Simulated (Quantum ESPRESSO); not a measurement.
# InTe under changes of volume

One of the cells (29.218 Å³/atom); the others are scaled copies at fixed shape and fractional positions:

```
Te In
1.0
     0.00000    3.08000    3.08000
     3.08000    0.00000    3.08000
     3.08000    3.08000    0.00000
Te In
1 1
Direct
  0.50000 0.50000 0.50000
  0.00000 0.00000 0.00000
```

```yaml
Program: Quantum ESPRESSO 7.5
Functional: PBE
Potentials_or_basis: SSSP 1.3 efficiency PBE
Cutoff: 748 eV
Density_cutoff: 5987 eV
k_mesh: 8 × 8 × 8
Occupations: fermi-dirac, width 0.05 eV
Spin: no spin polarisation
```

```csv
volume (Å³/atom),energy over the lowest point (meV/atom),pressure (GPa)
27.465,67.25,6.7
28.049,45.31,5.3
28.634,28.38,4.0
29.218,15.84,2.9
29.802,?,?
30.387,2.04,0.9
30.971,0.00,0.1
```

Q: What does the run at 29.802 Å³/atom give?

A: Energy over the lowest point 7.20 meV/atom; pressure 1.9 GPa.

Worked out: A Birch-Murnaghan fit of order 3 (a polynomial in V^(-2/3)) to the other rows has its minimum at 31.11 Å³/atom, just outside them, with B0 = V·E''(V) = 39 GPa and B' = 5.3. It gives 7.21 meV/atom at 29.802 Å³/atom, against the run's 7.20, and -dE/dV = 1.9 GPa, against 1.9.

Energies are extrapolated to zero smearing.

Time and hardware: 7 timed runs behind this (PBE single point; inputs of 2 atoms) needed 31 to 40 s of wall time each (median 36 s), on one thread of Intel Xeon Platinum 8375C (Ice Lake). Launch command: `OMP_NUM_THREADS=1 pw.x -in pw.in > pw.out`. The hosts were shared, so the times are rough.
